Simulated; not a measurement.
A crystal relaxed with r2SCAN+rVV10 has space group Cmcm (No. 63) and a = 4.061 Å, b = 11.579 Å, c = 4.065 Å.

```
atom  site       x       y       z
  Xx    4c  0.5000  0.6253  0.2500
   S    4c  0.5000  0.8476  0.2500
```

With r2SCAN the valence top lies at Y–C₀ (0.95 of the way from Y) and the conduction bottom at Y, 0.33 eV higher; the smallest vertical gap, at T–Y (0.33 of the way from T), is 0.98 eV. HSE06 gives an indirect gap of 0.57 eV, from Y–C₀ (0.95 of the way from Y) to Y; the least direct gap is 1.13 eV at T–Y (0.33 of the way from T). PBE gives an indirect gap of 0.22 eV, from Y–C₀ (0.90 of the way from Y) to Y; the least direct gap is 0.70 eV at T–Y (0.33 of the way from T). Meshes: r2SCAN 6×6×6, HSE06 4×4×4, PBE 6×6×6.

Problem. Which element is Xx?
A. Zr
B. Sn
C. Hf
D. Ge

Solution. B. Xx is Sn: SnS (started from an entry of an open crystallographic database). Sn is surrounded by 5 S at 2.57–2.89 Å; S is surrounded by 5 Sn at 2.57–2.89 Å.

The values are computed, spin-unpolarised, and not measurements.

Spin-orbit coupling is left out, which matters wherever the heavy atoms make up the band edges.

Where an edge lies off the special points, it is a point of the mesh or the k point where a search put PBE's edge or least direct gap, reused for the other functionals, whose own edges may lie a little apart; PBE's own value is read along its path and can be a few hundredths of an eV high.

The meshes of the hybrids are coarse, so their gaps aren't converged to the digits shown.

Time and hardware: 7 timed runs behind this (inputs of 4 atoms) took 2.7 to 74 s of wall time each (median 15 s), on 4 threads of Arm Neoverse V1. For example: PBE band structure, 4.6 s; r2SCAN single point, 7.8 s; r2SCAN+rVV10 relaxation, 55 s; HSE06 single point, 74 s. This isn't a like-for-like benchmark. The hosts were shared, and the program was a development build.
